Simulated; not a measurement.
LaH3O3, one structure, two calculations

Cell: a Materials Project structure (computed, not necessarily an observed phase).

Space group Pm (No. 6); a = 6.6168, b = 3.8322, c = 6.6647 Å, β = 119.33°.

```
site  Wyckoff  site symmetry       x       y       z
 La1       1a              m  0.3337  0.0000  0.6644
 La2       1b              m  0.6609  0.5000  0.3244
  H3       1a              m  0.8618  0.0000  0.1430
  H4       1a              m  0.8574  0.0000  0.6929
  H5       1a              m  0.2812  0.0000  0.1383
  H6       1b              m  0.1336  0.5000  0.8513
  H7       1b              m  0.1418  0.5000  0.2851
  H8       1b              m  0.7206  0.5000  0.8591
  O9       1a              m  0.9115  0.0000  0.3069
 O10       1a              m  0.6906  0.0000  0.5929
 O11       1a              m  0.3921  0.0000  0.0817
 O12       1b              m  0.0882  0.5000  0.6885
 O13       1b              m  0.3077  0.5000  0.3943
 O14       1b              m  0.6039  0.5000  0.9082
```

One atom of each set is listed.

First run. All values are calculated (DFT, PBE, plane waves and PAW, scalar-relativistic, 420 eV cutoff, Γ-centred 4×6×4 k-points, Fermi–Dirac smearing 0.02 eV), not measured.

| site | V_zz (10²¹ V/m²) | η |
| --- | --- | --- |
| La1 | -9.72 | 0.11 |
| La2 | -10.19 | 0.25 |
| H3 | 4.27 | 0.01 |
| H4 | 4.35 | 0.02 |
| H5 | 4.23 | 0.01 |
| H6 | 4.31 | 0.01 |
| H7 | 4.21 | 0.01 |
| H8 | 4.24 | 0.01 |
| O9 | 12.53 | 0.04 |
| O10 | 12.27 | 0.05 |
| O11 | 12.56 | 0.04 |
| O12 | 12.47 | 0.03 |
| O13 | 12.48 | 0.04 |
| O14 | 12.52 | 0.04 |

Second run. The same atoms and settings, except that spin–orbit coupling is included (fully relativistic PAW files).

Task: What does the second run give?

Result: 

| site | V_zz | η | change of V_zz |
| --- | --- | --- | --- |
| La1 | -9.75 | 0.11 | -0.03 |
| La2 | -10.22 | 0.25 | -0.03 |
| H3 | 4.27 | 0.01 | 0.00 |
| H4 | 4.35 | 0.02 | 0.00 |
| H5 | 4.23 | 0.01 | 0.00 |
| H6 | 4.31 | 0.01 | 0.00 |
| H7 | 4.21 | 0.01 | 0.00 |
| H8 | 4.24 | 0.01 | 0.00 |
| O9 | 12.54 | 0.04 | +0.01 |
| O10 | 12.27 | 0.05 | 0.00 |
| O11 | 12.56 | 0.04 | 0.00 |
| O12 | 12.47 | 0.03 | 0.00 |
| O13 | 12.48 | 0.04 | 0.00 |
| O14 | 12.52 | 0.04 | 0.00 |

The largest change of V_zz is on La2, from -10.19 to -10.22.

Cost: of two timed runs behind this (inputs of 14 atoms), the shorter took 46 s of wall time and the longer 5.7 min, on one thread of Arm Neoverse V1. Launch command: `dft run input.yaml --threads 1 --pin off --max-ram 2560MiB --backend cpu --events-out ev --progress --plain --runs-dir out`. The hosts were shared, and the program was a development build.
